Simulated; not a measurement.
How much do the gradients of BaBe2P2O8 depend on the method?

Cell: a computed structure from the Materials Project (it need not be an observed phase), taken as it stands.

```yaml
crystal:
  lattice:
    - [5.10920, 0.00000, 0.00000]
    - [-2.55460, 4.42470, 0.00000]
    - [0.00000, 0.00000, 7.50024]
  atoms:
    - { symbol: Ba, position: [0.00000, 0.00000, 0.00000] }
    - { symbol: Be, position: [0.66667, 0.33333, 0.29752] }
    - { symbol: Be, position: [0.33333, 0.66667, 0.70248] }
    - { symbol: P, position: [0.33333, 0.66667, 0.29203] }
    - { symbol: P, position: [0.66667, 0.33333, 0.70797] }
    - { symbol: O, position: [0.66667, 0.33333, 0.50762] }
    - { symbol: O, position: [0.33333, 0.66667, 0.49238] }
    - { symbol: O, position: [0.49580, 0.99160, 0.21160] }
    - { symbol: O, position: [0.00840, 0.50420, 0.21160] }
    - { symbol: O, position: [0.49580, 0.50420, 0.21160] }
    - { symbol: O, position: [0.50420, 0.00840, 0.78840] }
    - { symbol: O, position: [0.99160, 0.49580, 0.78840] }
    - { symbol: O, position: [0.50420, 0.49580, 0.78840] }
```

Sites (sets of like atoms) are named by element and the number of their first atom in this list.

First run. The numbers come from a DFT calculation (PBE, plane waves and PAW, scalar-relativistic, 420 eV cutoff, Γ-centred 5×5×3 k-points, Fermi–Dirac smearing 0.02 eV).

| site | atom | V_zz (10²¹ V/m²) | η |
| --- | --- | --- | --- |
| Ba | 1 | 7.40 | 0.00 |
| Be | 2 | 0.022 | 0.00 |
| P | 4 | -0.64 | 0.00 |
| O6 | 6 | 10.61 | 0.00 |
| O8 | 8 | 9.19 | 0.07 |

Second run. The same atoms and settings, except that the functional is r2SCAN and the cutoff is 500 eV.

Task: Given the first result, estimate the second.

Result: 

```tsv
site	atom	V_zz	η	change of V_zz
Ba	1	7.72	0.00	+0.32
Be	2	0.014	0.00	-0.01
P	4	-0.76	0.00	-0.12
O6	6	10.66	0.00	+0.05
O8	8	9.33	0.07	+0.14
```

The largest change of V_zz is on Ba, from 7.40 to 7.72. In per cent, |V_zz| changes by +4 on Ba, +20 on P, 0 to +2 on O (all sites that start above 0.5).

Without spin–orbit coupling (the program notes it for Ba) the gradients can shift by some per cent, and by up to a factor of two, as the program warns.
For the second run: The largest force is 0.5 eV/Å, so the atoms aren't at the calculated equilibrium and relaxing them would move these values.

Of two timed runs behind this (inputs of 13 atoms), the shorter took 18 s of wall time and the longer 33 s, on one thread of Arm Neoverse V2. Launch command: `dft run input.yaml --threads 1 --pin off --max-ram 2560MiB --backend cpu --events-out ev --progress --plain --runs-dir out`. The hosts were shared, and the program was a development build.
